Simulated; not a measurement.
# SnSb: the change of pressure with volume per atom

Results calculated with an electronic-structure code, not measured. Periodic Kohn-Sham DFT of a crystal at fixed atoms; pressure and stress are positive in compression; the energy is the free energy less that of spherical unpolarised free atoms; site moments are those in the method's own spheres, positive along +z.

Cell of the first row (space group Fm-3m, No. 225):
```
SnSb
1.0
      0.0000     3.0130     3.0130
      3.0130     0.0000     3.0130
      3.0130     3.0130     0.0000
Sn Sb
1 1
Direct
  0.00000 0.00000 0.00000
  0.50000 0.50000 0.50000
```

Settings of every row: method frozen-core PAW; functional PBE; relativity scalar; k mesh 10x10x10; filling fermi-dirac; smearing width 0.05 eV; wave cutoff 420 eV; paw set soft_2.

Atom start moment: 0 on all atoms.

Limits: no spin-orbit coupling on heavy atoms.

```csv
row,volume per atom (Å³),pressure (GPa)
1,27.354,5.059
2,28.073,3.257
3,28.793,1.676
4,29.513,0.301
5,30.233,?
```

Question: what pressure should row 5 give?

Worked fit of pressure. Take u = (V_r/V)^(2/3) − 1 with V_r = 28.433 Å³ an atom, which is twice the finite (Eulerian) strain; such expansions in the strain, on which the Birch-Murnaghan equation of state is built, carry the rest volume and the bulk modulus. The shown rows have u = 0.02613, 0.00853, -0.00835, -0.02455. Least squares give pressure = 2.4397 + 93.488 × u + 258.99 × u² GPa; a straight line predicts inner rows, each left out in turn, worse (root mean square 0.11 against 0.0024 GPa). The rows lie off it by 0.000, 0.001, -0.001, 0.000. The withheld row has u = -0.0401, so the fit gives 2.4397 + 93.488 × (-0.0401) + 258.99 × (-0.0401)² = -0.893 GPa.

The calculation gave -0.893 GPa. The fit meets it to the printed digit. This row lies beyond the range of the fit.

Time and hardware: 5 timed runs behind this (inputs of 2 atoms) needed 3.7 to 13 s of wall time each (median 4.4 s), on one thread (processor not recorded). The program was a development build.
